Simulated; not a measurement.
Theory: DFT PBE, scalar-relativistic, plane waves, PAW. All cells share a 420 eV cutoff and Γ-centred k meshes spaced at most about 0.3 Å⁻¹ (about 0.25 or finer for metals, 2π included). No spin polarisation in the final relaxations.

All energies are static (0 K, no zero-point motion).

Two relaxed structures of BiSe:

A.

```cif
data_structure
_symmetry_space_group_name_H-M 'Cmcm'
_symmetry_Int_Tables_number 63
_cell_length_a 4.8479
_cell_length_b 6.8548
_cell_length_c 7.0902
_cell_angle_alpha 90.000
_cell_angle_beta 90.000
_cell_angle_gamma 90.000
_cell_volume 235.62
loop_
_atom_site_label
_atom_site_type_symbol
_atom_site_symmetry_multiplicity
_atom_site_Wyckoff_symbol
_atom_site_fract_x
_atom_site_fract_y
_atom_site_fract_z
_atom_site_occupancy
Bi1 Bi 4 b 0.50000 0.00000 0.50000 1
Se1 Se 4 c 0.50000 0.64002 0.25000 1
```

B.

```cif
data_structure
_symmetry_space_group_name_H-M 'Fm-3m'
_symmetry_Int_Tables_number 225
_cell_length_a 6.1616
_cell_length_b 6.1616
_cell_length_c 6.1616
_cell_angle_alpha 90.000
_cell_angle_beta 90.000
_cell_angle_gamma 90.000
_cell_volume 233.92
loop_
_atom_site_label
_atom_site_type_symbol
_atom_site_symmetry_multiplicity
_atom_site_Wyckoff_symbol
_atom_site_fract_x
_atom_site_fract_y
_atom_site_fract_z
_atom_site_occupancy
Bi1 Bi 4 a 0.00000 0.00000 0.00000 1
Se1 Se 4 b 0.50000 0.00000 0.00000 1
```

Task: Which form is favoured at zero pressure, and by what margin per atom?

Result: B is lower, by 20 meV/atom. A has space group Cmcm (No. 63), 29.5 Å³/atom and no gap on its mesh; B has the rock salt type, space group Fm-3m (No. 225), 29.2 Å³/atom and no gap. Counting Se atoms around Bi (those within 1.25 times the shortest such distance or 1.15 times the sum of covalent radii), A and B both have Bi 6. Origin: A was invented; B is a cell as deposited in COD, relaxed.

These runs have no spin–orbit coupling, which can matter for Bi. In Fm-3m an odd number of electrons in the primitive cell allows no gap without spin; a larger cell or a magnetic state could open one. A magnetic state wasn't ruled out in cells without spin, among them Fm-3m.

Of two of the runs behind this (PBE cell relaxation; inputs of 2 to 4 atoms), the shorter needed 13 s of wall time and the longer 90 s, on one thread of Intel Xeon 6975P-C (Granite Rapids). Launch command: `dft run input.yaml --threads 1 --pin off --max-ram 2560MiB --backend cpu --events-out ev --progress --plain --runs-dir out`. The hosts were shared, so the times are rough. The program was a development build.
